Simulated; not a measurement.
**CeThO4 (P4/mmm): exact exchange against the cheap answer**

An exercise on one series of results from a longer session: the logs are not shown, and one member is left open.

Method: DFT at several levels, plane waves, PAW.

4 further runs of the same task are left out: 4 set aside as unsound or not needed.

## The starting structure

It takes space group P4/mmm (No. 123, tetragonal). The conventional cell has a = 3.921 Å, b = 3.921 Å, c = 5.542 Å, α = 90.00°, β = 90.00°, γ = 90.00°. Ce (site symmetry 4/mmm) has 8 O at 2.39 Å as nearest neighbours. O (site symmetry 2mm) has 2 Ce at 2.39 Å and 2 Th at 2.41 Å as nearest neighbours. Around Th (site symmetry 4/mmm) lie 8 O at 2.41 Å.

Coordinates:

```cif
data_structure
_symmetry_space_group_name_H-M 'P4/mmm'
_symmetry_Int_Tables_number 123
_cell_length_a 3.9208
_cell_length_b 3.9208
_cell_length_c 5.5416
_cell_angle_alpha 90.000
_cell_angle_beta 90.000
_cell_angle_gamma 90.000
_cell_volume 85.19
loop_
_atom_site_label
_atom_site_type_symbol
_atom_site_symmetry_multiplicity
_atom_site_Wyckoff_symbol
_atom_site_fract_x
_atom_site_fract_y
_atom_site_fract_z
_atom_site_occupancy
Ce1 Ce 1 d 0.50000 0.50000 0.50000 1
O1 O 4 i 0.00000 0.50000 0.74629 1
Th1 Th 1 a 0.00000 0.00000 0.00000 1
```

This cell comes from an earlier session at PBE: 14.198 Å³/atom at 0.01 GPa, on a 6×6×4 mesh, mesh gap 1.67 eV.

All runs below keep this geometry.

Levels to run, all on a 4×4×2 mesh: PBE; PBE0 form (fraction 1/ε∞); LC-ωPBE; r²SCAN50; PBE0 form (fraction 0.4). Hardware: 8 threads of Arm Neoverse V2, shared host.

The first run:

Input file input.yaml:

```yaml
crystal:
  lattice:
    - [3.9208230137, 0.0, 0.0]
    - [0.0, 3.9208230137, 0.0]
    - [0.0, 0.0, 5.5415723421]
  atoms:
    - { symbol: Ce, position: [0.5, 0.5, 0.5] }
    - { symbol: O, position: [0.0, 0.5, 0.7462872338] }
    - { symbol: O, position: [0.5, 0.0, 0.2537127662] }
    - { symbol: O, position: [0.0, 0.5, 0.2537127662] }
    - { symbol: O, position: [0.5, 0.0, 0.7462872338] }
    - { symbol: Th, position: [0.0, 0.0, 0.0] }
basis:
  ecutwfc: 420
  ecutrho_ratio: 4
kpoints:
  mp_grid: { grid: [4, 4, 2] }
hamiltonian:
  xc: pbe
scf:
  occupations: { method: gaussian, width: 0.05 }
output:
  forces: true
  stress: true
  eigenvalues: true
  populations: true
  hubbard: { sites: [{ species: Ce, l: f }, { species: Th, l: f }] }
  write_density: true
  write_potential: true
  elf: true
  volumetric_format: npy
```

Command:

```console
> dft run input.yaml --threads 8 --pin off --max-ram 12288MiB --backend cpu --events-out ev --progress --plain --runs-dir out
```

Among the steps run: PBE; PBE0 form (fraction 1/ε∞); LC-ωPBE; r²SCAN50; PBE0 form (fraction 0.4).

One of the session's tables, all rows but one given; the rest of the session is left out.

It belongs to the step «The sweep». 

| level | gap on the mesh (eV) | pressure (GPa) |
| --- | --- | --- |
| PBE | 1.68 | 0.0 |
| PBE0 form (fraction 1/ε∞) | 3.05 | -3.4 |
| LC-ωPBE | 8.33 | -6.5 |
| r²SCAN50 | ? | ? |
| PBE0 form (fraction 0.4) | 5.60 | -8.0 |

Q: Estimate the row for r²SCAN50 from the others.

**Answer.** gap on the mesh (eV): 6.94; pressure (GPa): -9.1. In the column «gap on the mesh (eV)» it lies between PBE0 form (fraction 0.4) (5.60) and LC-ωPBE (8.33).

Caveats from the session: Gaps are over this coarse mesh alone, and total energies of different levels can't be compared. The program warned that the SCF threshold is loose for the stress of this hybrid run. Warnings in the runs' records: stress exchange threshold loose, stress scf threshold loose.

Run times: 6 timed runs behind this (inputs of 6 atoms) needed 0.8 to 19 s of wall time each (median 15 s), on 8 threads of Arm Neoverse V2. For example: PBE single point, 0.8 s; PBE fixed-volume relaxation, 2.1 s; LC-wPBE single point, 18 s; r2SCAN50 single point, 19 s. Each time covers all that its run computed. The machines were shared, so the times are rough. The program was a development build.
